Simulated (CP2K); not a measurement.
# GaAs in CP2K: the effect of pseudo set

GaAs:

```xyz
2
Lattice="3.9978 0.0000 0.0000 1.9989 3.4622 0.0000 1.9989 1.1541 3.2642" Properties=species:S:1:pos:R:3 pbc="T T T"
As    5.9967    3.4622    2.4481
Ga    0.0000    0.0000    0.0000
```

Alike in all runs:

| Property | Result |
| --- | --- |
| Program | CP2K 2026.2 |
| Task | band structure |
| Functional | PBE |
| Density cutoff | 6123 eV |
| k mesh | 8 × 8 × 8 |
| Occupations | fermi-dirac, width 0.05 eV |
| Spin | no spin polarisation |

Problem. One run gave: gap on the mesh 0.66 eV; pressure 3.0 GPa. Which pseudo set did it use?
A. BLYP
B. PBE0
C. PADE
D. SCAN
E. PBE

Solution. D.

| pseudo set | gap on the mesh (eV) | pressure (GPa) |
| --- | --- | --- |
| PBE | 0.50 | 4.2 |
| PADE | 0.54 | 2.0 |
| BLYP | 0.46 | 3.6 |
| SCAN | 0.66 | 3.0 |
| PBE0 | 0.63 | 4.8 |

Caveats: the basis of atomic orbitals isn't converged, which shifts pressures, moduli and gaps; the run breaks the cell's symmetry a little; the potentials were made for another functional, which shifts forces and pressure (some runs).

Timing: 5 timed runs behind this (PBE band structure; inputs of 2 atoms) needed 24 to 25 s of wall time each (median 24 s), on one thread of Arm Neoverse V2. Launch command: `OMP_NUM_THREADS=1 cp2k.psmp -i gaas_bands.inp -o gaas_bands.out`. The hosts were shared with other jobs, which can slow a run.
